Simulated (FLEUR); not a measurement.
# TiSe (P6_3/mmc) in FLEUR: notebook

The runs below take TiSe through band structure, equation of state, with LDA.

Everything below comes from runs of FLEUR MaX-R8.1 (later development tree). Logs are shortened: lines on timing, memory, paths and dates and some standing lists are left out, and cuts for length are marked.

## (1) Starting point

It takes space group P6_3/mmc (No. 194, hexagonal). The conventional cell has a = 3.559 Å, b = 3.559 Å, c = 6.220 Å, α = 90.00°, β = 90.00°, γ = 120.00°. Se (site symmetry -6m2) is surrounded by 6 Ti at 2.58 Å. Around Ti (site symmetry -3m) lie 6 Se at 2.58 Å.

## (2) Band structure, LDA

Input file inp.xml:

```xml
<?xml version="1.0" encoding="UTF-8" standalone="no"?>
<fleurInput fleurInputVersion="0.39">
   <comment>
      TiSe                                                                                                
   </comment>
   <calculationSetup>
      <cutoffs Kmax="4.34" Gmax="13.4" GmaxXC="13.4" numbands="0"/>
      <scfLoop itmax="60" minDistance="0.00001" maxIterBroyd="15" imix="Anderson" alpha="0.05" precondParam="0.0" spinf="2.0" sdNocoIR="T"/>
      <coreElectrons ctail="T" frcor="F" kcrel="0" coretail_lmax="0"/>
      <xcFunctional name="vwn" relativisticCorrections="F"/>
      <magnetism jspins="1"/>
      <soc l_soc="F" theta="0.0" phi="0.0" spav="F"/>
      <expertModes spex="0" secvar="F"/>
      <geometryOptimization l_f="F" forcealpha="1.0" forcemix="BFGS" epsdisp="0.00001" epsforce="0.00001"/>
      <ldaU l_linMix="F" mixParam="0.05" spinf="1.0"/>
   </calculationSetup>
   <cell>
      <bzIntegration valenceElectrons="56.0" mode="hist" fermiSmearingEnergy="0.00183747">
         <kPointListSelection listName="default-1"/>
         <!-- k-points included here -->
         <xi:include xmlns:xi="http://www.w3.org/2001/XInclude" href="kpts.xml"> </xi:include>
      </bzIntegration>
      <!-- symmetry operations included here -->
      <xi:include xmlns:xi="http://www.w3.org/2001/XInclude" href="sym.xml"> </xi:include>
      <bulkLattice scale="1.0">
[... 34 lines left out ...]
         <lo type="SCLO" l="1" n="3" eDeriv="0"/>
         <lo type="SCLO" l="1" n="3" eDeriv="1"/>
         <lo type="SCLO" l="2" n="3" eDeriv="2"/>
         <lo type="SCLO" l="3" n="4" eDeriv="2"/>
      </species>
   </atomSpecies>
   <atomGroups>
      <atomGroup species="Selenium (Se)">
         <relPos label="                   1">-1.000/3.000 1.000/3.000 -1.000/4.000</relPos>
         <relPos label="                   2">1.000/3.000 -1.000/3.000 1.000/4.000</relPos>
         <force calculate="T" relaxXYZ="TTT"/>
      </atomGroup>
      <atomGroup species="Titanium (Ti)">
         <relPos label="                   3">.0000000000 .0000000000 1.000/2.000</relPos>
         <relPos label="                   4">.0000000000 .0000000000 .0000000000</relPos>
         <force calculate="T" relaxXYZ="TTT"/>
      </atomGroup>
   </atomGroups>
   <output dos="F" band="F" slice="F">
      <checks vchk="F" cdinf="F"/>
      <bandDOS minEnergy="-.5*Htr" maxEnergy="0.5*Htr" sigma="0.015" storeEVData="T"/>
      <vacuumDOS vacdos="F" integ="F" star="F" nstars="0" locx1="0.0" locy1="0.0" locx2="0.0" locy2="0.0" nstm="0" tworkf="0.0"/>
      <unfoldingBand unfoldBand="F" supercellX="1" supercellY="1" supercellZ="1"/>
      <plotting iplot="0" polar="F">
         <plot TwoD="T" vec1="  1.0  0.0  0.0" vec2="  0.0  1.0  0.0" vec3="  0.0  0.0  1.0" zero="  0.0  0.0  0.0" file="plot"/>
      </plotting>
      <chargeDensitySlicing numkpt="0" minEigenval="0.0" maxEigenval="0.0" nnne="0" pallst="F"/>
      <specialOutput eonly="F"/>
      <moessbauerParams electricFieldGradient="T" isomerShift="T" coreHyperfine="T" valenceHyperfine="T"/>
      <magneticCircularDichroism mcd="F" energyLo="-10.0" energyUp="0.0"/>
   </output>
  <!-- We include the file relax.xml here to enable relaxations (see documentation) -->
  <xi:include xmlns:xi="http://www.w3.org/2001/XInclude" href="relax.xml"> <xi:fallback/> </xi:include>
</fleurInput>
```

Input file crystal.txt:

```
TiSe
&input cartesian=F /
3.5590000000  0.0000000000  0.0000000000
-1.7795000000  3.0821844121  0.0000000000
0.0000000000  0.0000000000  6.2200000000
1.8897261246
1.0 1.0 1.0

4
34 0.6666666666  0.3333333332  0.7500000000
34 0.3333333332  0.6666666666  0.2500000000
22 -0.0000000001  -0.0000000001  0.5000000000
22 -0.0000000001  -0.0000000001  0.0000000000

&kpt div1=9 div2=9 div3=5 gamma=T /
```

Input file inp.xml (bands):

```
<?xml version="1.0" encoding="UTF-8" standalone="no"?>
<fleurInput fleurInputVersion="0.39">
   <comment>
      TiSe                                                                                                
   </comment>
   <calculationSetup>
      <cutoffs Kmax="4.34" Gmax="13.4" GmaxXC="13.4" numbands="0"/>
      <scfLoop itmax="60" minDistance="0.00001" maxIterBroyd="15" imix="Anderson" alpha="0.05" precondParam="0.0" spinf="2.0" sdNocoIR="T"/>
      <coreElectrons ctail="T" frcor="F" kcrel="0" coretail_lmax="0"/>
      <xcFunctional name="vwn" relativisticCorrections="F"/>
      <magnetism jspins="1"/>
      <soc l_soc="F" theta="0.0" phi="0.0" spav="F"/>
      <expertModes spex="0" secvar="F"/>
      <geometryOptimization l_f="F" forcealpha="1.0" forcemix="BFGS" epsdisp="0.00001" epsforce="0.00001"/>
      <ldaU l_linMix="F" mixParam="0.05" spinf="1.0"/>
   </calculationSetup>
   <cell>
      <bzIntegration valenceElectrons="56.0" mode="hist" fermiSmearingEnergy="0.00183747">
         <kPointListSelection listName="path-1"/>
         <!-- k-points included here -->
         <xi:include xmlns:xi="http://www.w3.org/2001/XInclude" href="kpts.xml"> </xi:include>
      </bzIntegration>
      <!-- symmetry operations included here -->
      <xi:include xmlns:xi="http://www.w3.org/2001/XInclude" href="sym.xml"> </xi:include>
[... 35 lines left out ...]
         <lo type="SCLO" l="1" n="3" eDeriv="0"/>
         <lo type="SCLO" l="1" n="3" eDeriv="1"/>
         <lo type="SCLO" l="2" n="3" eDeriv="2"/>
         <lo type="SCLO" l="3" n="4" eDeriv="2"/>
      </species>
   </atomSpecies>
   <atomGroups>
      <atomGroup species="Selenium (Se)">
         <relPos label="                   1">-1.000/3.000 1.000/3.000 -1.000/4.000</relPos>
         <relPos label="                   2">1.000/3.000 -1.000/3.000 1.000/4.000</relPos>
         <force calculate="T" relaxXYZ="TTT"/>
      </atomGroup>
      <atomGroup species="Titanium (Ti)">
         <relPos label="                   3">.0000000000 .0000000000 1.000/2.000</relPos>
         <relPos label="                   4">.0000000000 .0000000000 .0000000000</relPos>
         <force calculate="T" relaxXYZ="TTT"/>
      </atomGroup>
   </atomGroups>
   <output dos="F" band="T" slice="F">
      <checks vchk="F" cdinf="F"/>
      <bandDOS minEnergy="-.5*Htr" maxEnergy="0.5*Htr" sigma="0.015" storeEVData="T"/>
      <vacuumDOS vacdos="F" integ="F" star="F" nstars="0" locx1="0.0" locy1="0.0" locx2="0.0" locy2="0.0" nstm="0" tworkf="0.0"/>
      <unfoldingBand unfoldBand="F" supercellX="1" supercellY="1" supercellZ="1"/>
      <plotting iplot="0" polar="F">
         <plot TwoD="T" vec1="  1.0  0.0  0.0" vec2="  0.0  1.0  0.0" vec3="  0.0  0.0  1.0" zero="  0.0  0.0  0.0" file="plot"/>
      </plotting>
      <chargeDensitySlicing numkpt="0" minEigenval="0.0" maxEigenval="0.0" nnne="0" pallst="F"/>
      <specialOutput eonly="F"/>
      <moessbauerParams electricFieldGradient="T" isomerShift="T" coreHyperfine="T" valenceHyperfine="T"/>
      <magneticCircularDichroism mcd="F" energyLo="-10.0" energyUp="0.0"/>
   </output>
  <!-- We include the file relax.xml here to enable relaxations (see documentation) -->
  <xi:include xmlns:xi="http://www.w3.org/2001/XInclude" href="relax.xml"> <xi:fallback/> </xi:include>
</fleurInput>
```

Potentials or basis: all-electron, FLAPW.

Run with:

```bash
> inpgen -f crystal.txt -profile fastHighL
> # inp.xml edited to the form shown
> fleur_MPI
> fleur_MPI   # second run, on inp.xml (bands)
```

Log:

```text
Welcome to FLEUR        (www.flapw.de)
      MaX-Release 8.1          (www.max-centre.eu)

 ========== k-point set info ==========
 Selected k-point list: default-1
 k-point list type: mesh
 9 x 9 x 5
 Number of k points: 36

 ------------Calculation Setup---------------------------
 Number of MPI-tasks      :            1
 Number of PE/node        :            1
 Number of OMP-threads    :            1
 Most efficient MPI parallelization for:
           1           2           3           4           6           9          12          18          36
 Additional eigenvalue parallelization possible
 Number of basis functions:          793
 Approximate size of matrices (H+S) per k-point:         0.009 GB
 --------------------------------------------------------
 Iteration:     1   Distance:       5.40529920 me/bohr^3
 Iteration:     2   Distance:       5.04917051 me/bohr^3
 Iteration:     3   Distance:       1.76919619 me/bohr^3
 Iteration:     4   Distance:       0.66241116 me/bohr^3
 Iteration:     5   Distance:       0.50760854 me/bohr^3
 Iteration:     6   Distance:       0.17746284 me/bohr^3
 Iteration:     7   Distance:       0.07885381 me/bohr^3
 Iteration:     8   Distance:       0.05450358 me/bohr^3
 Iteration:     9   Distance:       0.00960472 me/bohr^3
 Iteration:    10   Distance:       0.00902236 me/bohr^3
 Iteration:    11   Distance:       0.00141262 me/bohr^3
 Iteration:    12   Distance:       0.00020421 me/bohr^3
 Iteration:    13   Distance:       0.00017073 me/bohr^3
 Iteration:    14   Distance:       0.00002210 me/bohr^3
 Iteration:    15   Distance:       0.00002467 me/bohr^3
 Iteration:    16   Distance:       0.00001992 me/bohr^3
 Iteration:    17   Distance:       0.00000733 me/bohr^3

 ********************************************************************
 Run finished successfully
 Stop message:
   all done
 ********************************************************************
```

It took 2.4 min on 1 thread of Arm Neoverse V2, shared host; peak memory 0.08 GiB.

What came out:

```yaml
Free_energy: -178463.4279 eV
Band_gap_along_the_path: none (metal or under the smearing width)
Valence_electrons_inside_the_program's_atomic_spheres: Se 14.27; Ti 10.16 (radii Se 2.26, Ti 2.26 bohr)
```

Levels at the corners of the path, in eV from the Fermi level:
| point | band 25 | band 26 | band 27 | band 28 | band 29 | band 30 | band 31 | band 32 |
| --- | --- | --- | --- | --- | --- | --- | --- | --- |
| Γ | -1.89 | -1.64 | -1.64 | -0.46 | -0.46 | -0.44 | -0.44 | 1.16 |
| M | -4.45 | -3.34 | -2.03 | -0.29 | 0.66 | 1.08 | 1.26 | 1.40 |
| K | -4.92 | -4.46 | 0.13 | 0.35 | 0.35 | 0.49 | 0.49 | 1.46 |
| Γ | -1.89 | -1.64 | -1.64 | -0.46 | -0.46 | -0.44 | -0.44 | 1.16 |
| A | -3.38 | -3.38 | 0.09 | 0.09 | 0.09 | 0.09 | 0.12 | 0.12 |
| L | -3.97 | -3.97 | -1.03 | -1.03 | 1.20 | 1.20 | 1.42 | 1.42 |
| H | -4.64 | -4.64 | -0.28 | -0.28 | 0.78 | 0.78 | 1.43 | 1.43 |
| A | -3.38 | -3.38 | 0.09 | 0.09 | 0.09 | 0.09 | 0.12 | 0.12 |
| L | -3.97 | -3.97 | -1.03 | -1.03 | 1.20 | 1.20 | 1.42 | 1.42 |
| M | -4.45 | -3.34 | -2.03 | -0.29 | 0.66 | 1.08 | 1.26 | 1.40 |
| K | -4.92 | -4.46 | 0.13 | 0.35 | 0.35 | 0.49 | 0.49 | 1.46 |
| H | -4.64 | -4.64 | -0.28 | -0.28 | 0.78 | 0.78 | 1.43 | 1.43 |

Core levels (eV from the Fermi level):
```
atom                                                                                                 levels
1 Se  1s1/2 -12475.0, 2s1/2 -1599.5, 2p1/2 -1435.8, 2p3/2 -1394.2, 3s1/2 -208.1, 3p1/2 -152.2, 3p3/2 -146.3
2 Se  1s1/2 -12475.0, 2s1/2 -1599.5, 2p1/2 -1435.8, 2p3/2 -1394.2, 3s1/2 -208.1, 3p1/2 -152.2, 3p3/2 -146.3
3 Ti                                                1s1/2 -4849.8, 2s1/2 -529.9, 2p1/2 -442.2, 2p3/2 -436.5
4 Ti                                                1s1/2 -4849.8, 2s1/2 -529.9, 2p1/2 -442.2, 2p3/2 -436.5
```

(Continued in part 2 of 2.)
